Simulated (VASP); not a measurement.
# Li (Im-3m) in VASP: equation of state, part 2 of 2

VASP 6.6.1. The steps go on from the part before.

### 4 Equation of state, PBE, 21.18 Å³/atom (volume scaled by 0.98)

INCAR

```
ALGO     = Normal         # electronic algorithm
EDIFF    = 1E-7           # SCF threshold, eV
ENCUT    = 520            # plane-wave cutoff, eV
GGA      = PE             # functional
ISIF     = 2              # what is computed and relaxed
ISMEAR   = -1             # smearing method
LASPH    = T              # aspherical terms in the spheres
LCHARG   = F              # write CHGCAR
LREAL    = F              # projectors in reciprocal space
LWAVE    = F              # write WAVECAR
NBANDS   = 8              # bands
NELM     = 80             # most SCF steps
PREC     = Accurate       # precision mode
SIGMA    = 0.05           # smearing width, eV
```

KPOINTS

```
k-points
0
Gamma
  11 11 11
```

POSCAR

```
Li
1.0
   -1.7428734707      1.7428734707      1.7428734707
    1.7428734707     -1.7428734707      1.7428734707
    1.7428734707      1.7428734707     -1.7428734707
Li
1
Direct
    0.0000000000      0.0000000000      0.0000000000
```

Launch:

```sh
$ cat potpaw_PBE.64/Li_sv/POTCAR > POTCAR
$ mpirun -np 1 vasp_std > vasp.out
```

It took 4.8 s on 1 thread of AMD EPYC 9R45 (Zen 5), shared host; peak memory 0.09 GiB.

It converged, with:

* Free energy: -1.9083 eV
* Band gap on the k mesh: none (metal or under the smearing width)

Caveat: the cutoff is under 1.25 times the usual one of these potentials, so pressure, stress and relaxed cells hold a basis-set (Pulay) error.

### 5 Equation of state, PBE, 22.04 Å³/atom (volume scaled by 1.02)

Edit INCAR of step 4 so:

```diff
@@ -6,6 +6,6 @@
 ISMEAR   = -1             # smearing method
-LASPH    = T              # aspherical terms in the spheres
-LCHARG   = F              # write CHGCAR
-LREAL    = F              # projectors in reciprocal space
-LWAVE    = F              # write WAVECAR
+LASPH    = True           # aspherical terms in the spheres
+LCHARG   = False          # write CHGCAR
+LREAL    = False          # projectors in reciprocal space
+LWAVE    = False          # write WAVECAR
 NBANDS   = 8              # bands
```

KPOINTS is that of step 4.

POSCAR

```
Li
1.0
   -1.7662705373      1.7662705373      1.7662705373
    1.7662705373     -1.7662705373      1.7662705373
    1.7662705373      1.7662705373     -1.7662705373
Li
1
Direct
    0.0000000000      0.0000000000      0.0000000000
```

Potentials or basis: VASP PAW PBE potentials, release 64 (Li_sv).

Launch:

```sh
$ cat potpaw_PBE.64/Li_sv/POTCAR > POTCAR
$ mpirun -np 1 vasp_std > vasp.out
```

OUTCAR:

```text
EDIFF = 1E-7
   ENCUT = 520
   GGA = PE
   ISIF = 2
   ISMEAR = -1
   LASPH = True
   LREAL = False
   NELM = 80
   PREC = Accurate

 ion  position               nearest neighbor table
   1  0.000  0.000  0.000-

  LATTYP: Found a body centered cubic cell.
 ALAT       =     3.5325410746

  Lattice vectors:

 A1 = (  -1.7662705373,   1.7662705373,   1.7662705373)
 A2 = (   1.7662705373,  -1.7662705373,   1.7662705373)
 A3 = (   1.7662705373,   1.7662705373,  -1.7662705373)

Analysis of symmetry for initial positions (statically):
=====================================================================
 Subroutine PRICEL returns:
 Original cell was already a primitive cell.

 Routine SETGRP: Setting up the symmetry group for a
 body centered cubic supercell.

 Subroutine GETGRP returns: Found 48 space group operations
 (whereof 48 operations were pure point group operations)
 out of a pool of 48 trial point group operations.

The static configuration has the point symmetry O_h .

Analysis of symmetry for dynamics (positions and initial velocities):
=====================================================================
 Subroutine PRICEL returns:
 Original cell was already a primitive cell.

 Routine SETGRP: Setting up the symmetry group for a
 body centered cubic supercell.

 Subroutine GETGRP returns: Found 48 space group operations
 (whereof 48 operations were pure point group operations)
 out of a pool of 48 trial point group operations.

The dynamic configuration has the point symmetry O_h .

 Subroutine INISYM returns: Found 48 space group operations
 (whereof 48 operations are pure point group operations),
 and found     1 'primitive' translations

----------------------------------------------------------------------------------------

                                     Primitive cell
[... 129 lines left out ...]
   EFERMI =   0.00;   METHOD = LEGACY
   ISMEAR =    -1;   SIGMA  =   0.05  broadening in eV -4-tet -1-fermi 0-gaus
   EFERMI_NEDOS =   21; number of points for ismear=-14 and -15
   IALGO  =     38    algorithm
   IMIX   =      4    mixing-type and parameters
     AMIX     =   0.40;   BMIX     =  1.00
     AMIX_MAG =   1.60;   BMIX_MAG =  1.00
  volume/ion in A,a.u.               =      22.04       148.74
  Fermi-wavevector in a.u.,A,eV,Ry     =   0.842115  1.591366  9.648674  0.709158
  Thomas-Fermi vector in A             =   1.956769
   LORBIT       =      0    0 simple, 1 ext, 2 COOP (PROOUT), +10 PAW based schemes
   GGA     = PE    functional components
   LHFCALC =     F    Hartree Fock is set to
   AEXX    =    0.0000 exact exchange contribution
   IVDW    =     0    specifies the selected vdW correction
   LEPSILON=     F    determine dielectric tensor
   LRPA    =     F    only Hartree local field effects (RPA)
 non-spin polarized calculation
  energy-cutoff  :      520.00
  volume of cell :       22.04
 maximum number of plane-waves:       606
   NGX = 11   NGY = 11   NGZ = 11

 number of electron       2.9999995 magnetization

 Free energy of the ion-electron system (eV)
  ---------------------------------------------------
  ext. energy  EPLUGINS =         0.00000000
  ---------------------------------------------------
  free energy    TOTEN  =        -1.90413735 eV

  energy without entropy =       -1.90043081  energy(sigma->0) =       -1.90228408

 E-fermi :   0.4181     XC(G=0):  -6.8436

 val. band max:        0.3769929355   @ k =  -0.3636   0.4545   0.0909
 cond. band min:       0.4235765695   @ k =   0.4545   0.0000   0.0000
 fundamental gap:      0.0465836340
 Fermi energy:         0.4181206138

 k-point     1 :       0.0000    0.0000    0.0000
  band No.  band energies     occupation
      1     -46.2751      2.00000
      2      -3.0497      2.00000
      3      14.1519      0.00000
      4      14.1519      0.00000
      5      14.1520      0.00000
      6      18.7557      0.00000
      7      18.7557      0.00000
      8      18.7557      0.00000
[... 419 lines left out ...]
 k-point    40 :       0.2727    0.2727    0.1818
  band No.  band energies     occupation
      1     -46.2602      2.00000
      2       3.1624      0.00000
      3       3.1625      0.00000
      4       4.6589      0.00000
      5       8.2455      0.00000
      6      21.5951      0.00000
      7      22.7724      0.00000
      8      22.7724      0.00000

 [... further k-points ...]
[... 5 lines left out ...]
  --------------------------------------------------------------------------------------
  -------------------------------------------------------------------------------------
  Total       -0.1492559     -0.1492559     -0.1492559     -0.0000000     -0.0000000     -0.0000000
  in kB      -10.8495180    -10.8495180    -10.8495180     -0.0000000     -0.0000000     -0.0000000
  external PRESSURE =     -10.8495180 kB  Pullay stress =       0.0000000 kB

 VOLUME and BASIS-vectors are now :
 -----------------------------------------------------------------------------
  energy-cutoff  :      520.00
  volume of cell :       22.04
      direct lattice vectors                 reciprocal lattice vectors
    -1.766270537  1.766270537  1.766270537     0.000000000  0.283082342  0.283082342
     1.766270537 -1.766270537  1.766270537     0.283082342  0.000000000  0.283082342
     1.766270537  1.766270537 -1.766270537     0.283082342  0.283082342  0.000000000

 POSITION                                       TOTAL-FORCE (eV/Angst)
 -----------------------------------------------------------------------------------
      0.00000      0.00000      0.00000         0.000000      0.000000      0.000000
 -----------------------------------------------------------------------------------
    total drift:                               -0.000000     -0.000000      0.000000

  FREE ENERGIE OF THE ION-ELECTRON SYSTEM (eV)
  ---------------------------------------------------
  free  energy   TOTEN  =        -1.9041373498 eV

  energy  without entropy=       -1.9004308077  energy(sigma->0) =       -1.90228408
```

stdout:

```text
POSCAR found type information on POSCAR Li
 POSCAR found :  1 types and       1 ions
 scaLAPACK will be used
 LDA part: xc-table for (Slater+PW92), standard interpolation
 POSCAR, INCAR and KPOINTS ok, starting setup
 FFT: planning ... GRIDC
 FFT: planning ... GRID_SOFT
 FFT: planning ... GRID
 WAVECAR not read
 entering main loop
```

Wall time 4.9 s (1 thread of AMD EPYC 9R45 (Zen 5), shared host); peak memory 0.09 GiB.

What came out:

| Property | Result |
| --- | --- |
| Free energy | -1.9041 eV |
| Band gap on the k mesh | none (metal or under the smearing width) |

Caveat: the cutoff is under 1.25 times the usual one of these potentials, so pressure, stress and relaxed cells hold a basis-set (Pulay) error.

### 6 Equation of state, PBE, 22.47 Å³/atom (volume scaled by 1.04)

INCAR

```
SYSTEM = Li
PREC = Accurate ; ENCUT = 520
EDIFF = 1E-7 ; ISMEAR = -1
SIGMA = 0.05 ; LREAL = .FALSE.
LASPH = .TRUE. ; NELM = 100
ALGO = Normal ; ISIF = 2
LWAVE = .FALSE. ; LCHARG = .FALSE.
GGA = PE ; NBANDS = 8
```

KPOINTS

```
Automatic mesh
0
G
  11 11 11
  0 0 0
```

POSCAR

```
Li
1.0
   -1.7777401479      1.7777401479      1.7777401479
    1.7777401479     -1.7777401479      1.7777401479
    1.7777401479      1.7777401479     -1.7777401479
Li
1
Direct
    0.0000000000      0.0000000000      0.0000000000
```

Potentials or basis: VASP PAW PBE potentials, release 64 (Li_sv).

Launch:

```sh
$ cat potpaw_PBE.64/Li_sv/POTCAR > POTCAR
$ mpirun -np 1 vasp_std > vasp.out
```

Run time: 5 s. Hardware: 1 thread of AMD EPYC 9R45 (Zen 5), shared host; peak memory 0.09 GiB.

The run converged. Its results:

| Quantity | Value |
| --- | --- |
| Free energy | -1.9012 eV |
| Band gap on the k mesh | none (metal or under the smearing width) |

Caveat: the cutoff is under 1.25 times the usual one of these potentials, so pressure, stress and relaxed cells hold a basis-set (Pulay) error.

### 7 Equation of state, PBE, 22.91 Å³/atom (volume scaled by 1.06)

INCAR

```
  PREC = Accurate
  ENCUT = 520
  EDIFF = 1E-7
  ISMEAR = -1
  SIGMA = 0.05
  LREAL = F
  LASPH = T
  NELM = 80
  ALGO = Normal
  ISIF = 2
  LWAVE = F
  LCHARG = F
  GGA = PE
  NBANDS = 8
```

KPOINTS

```
Automatic mesh
0
Gamma
  11 11 11
```

POSCAR

```
Li
1.0
   -1.7890636389      1.7890636389      1.7890636389
    1.7890636389     -1.7890636389      1.7890636389
    1.7890636389      1.7890636389     -1.7890636389
Li
1
Direct
    0.0000000000      0.0000000000      0.0000000000
```

Launch:

```sh
$ cat potpaw_PBE.64/Li_sv/POTCAR > POTCAR
$ mpirun -np 1 vasp_std > vasp.out
```

Run time: 5.1 s. Hardware: 1 thread of AMD EPYC 9R45 (Zen 5), shared host; peak memory 0.1 GiB.

Results (log left out):

```yaml
Free_energy: -1.8978 eV
Band_gap_on_the_k_mesh: none (metal or under the smearing width)
```

Caveat: the cutoff is under 1.25 times the usual one of these potentials, so pressure, stress and relaxed cells hold a basis-set (Pulay) error.

### 8 Equation of state, PBE

Potentials or basis: VASP PAW PBE potentials, release 64 (Li_sv).

This step only gathers the single runs of the series.

What came out:

- Equilibrium volume: 20.31 Å³/atom (rough: see the caveat)
- Bulk modulus: 13.9 GPa (rough)

Energy against volume, from the lowest point:
| volume (Å³/atom) | energy (meV/atom) |
| --- | --- |
| 20.312 | 0.00 |
| 20.744 | 0.40 |
| 21.177 | 1.53 |
| 21.609 | 3.31 |
| 22.041 | 5.69 |
| 22.473 | 8.62 |
| 22.905 | 12.04 |

Caveat: the cutoff is under 1.25 times the usual one of these potentials, so pressure, stress and relaxed cells hold a basis-set (Pulay) error; the minimum lies near or beyond the end of the volumes run.
